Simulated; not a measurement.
A plane-wave DFT run (scalar-relativistic PAW potentials unless the input names others): input and command.

```yaml
crystal:
  lattice:
    - [0.0, -2.7648615998, -2.7648615998]
    - [0.0, 2.7648615998, -2.7648615998]
    - [5.5297231997, 0.0, 0.0]
  atoms:
    - { symbol: "Y", position: [0.5009430555, 0.4974541763, 9.45944e-05] }
    - { symbol: "Y", position: [-0.0051042837, -0.0005724788, 0.4988290458] }
    - { symbol: S, position: [0.5030009932, 0.5015755944, 0.4958301983] }
    - { symbol: S, position: [0.001160235, 0.0015427081, 0.0052461615] }
basis:
  ecutwfc: 420
kpoints:
  mp_grid: { grid: [10, 10, 6] }
hamiltonian:
  xc: pbe
  hubbard: { sites: [{ species: "Y", l: f, u_eff: 4.0 }] }
scf:
  occupations: { method: gaussian, width: 0.15 }
  max_iter: 75
output:
  forces: true
  eigenvalues: true
  stress: true
```

```bash
dft run input.yaml --threads 1 --pin off --max-ram 2560MiB --backend cpu --events-out ev --progress --plain --runs-dir out
```

Question: Will this input run?

Answer: The program refuses it, because of a U on a shell that isn't there (hamiltonian.hubbard: not typed → {"sites": [{"species": "Y", "l": "f", "u_eff": 4.0}]}). Without that key it is accepted.

Abridged log:
```
Error: inconsistent input (hamiltonian.hubbard.sites[].l, hamiltonian.hubbard.sites[].shell): the file of Y doesn't list 4f, and it can't be added: PBE doesn't bind the shell 4f of the free atom, whose level lies at +0.99 eV. Type an atom or ion with it (hamiltonian.pseudopotentials.projection_atoms), take another file or name another shell
```